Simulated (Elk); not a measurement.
**BeSe: equation of state with PBEsol**

BeSe:

```xyz
2
Lattice="0.0000 2.5350 2.5350 2.5350 0.0000 2.5350 2.5350 2.5350 0.0000" Properties=species:S:1:pos:R:3 pbc="T T T"
Se    3.8025    3.8025    3.8025
Be    0.0000    0.0000    0.0000
```

```
Program             : Elk 11.2.3 (patched build)
Task                : equation of state
Functional          : PBEsol
Potentials or basis : APW+lo converged
rgkmax              : 10
k mesh              : 9 × 9 × 9
Occupations         : fermi-dirac, width 0.05 eV
Spin                : no spin polarisation
Muffin-tin radii    : Se 2.21, Be 1.66 bohr
gmaxvr              : 20
lmaxapw             : 10
lmaxo               : 8
nrmtscf             : 1.5
nxlo                : 2
lorbcnd             : yes
nempty              : 8
epspot              : 1e-06
epsengy             : 1e-05
maxscl              : 120
tforce              : yes
```

- Equilibrium volume: 16.87 Å³/atom
- Bulk modulus: 79 GPa
- Pressure derivative of the bulk modulus: 3.9

Energy against volume, from the lowest point:
| volume (Å³/atom) | energy (meV/atom) |
| --- | --- |
| 15.313 | 41.56 |
| 15.639 | 25.08 |
| 15.965 | 13.08 |
| 16.290 | 5.14 |
| 16.616 | 0.89 |
| 16.942 | 0.00 |
| 17.268 | 2.17 |

All runs of the series together: 23 min on 2 threads of Arm Neoverse V2, with other jobs on the host.

Zero-point motion and thermal expansion aren't in these numbers.
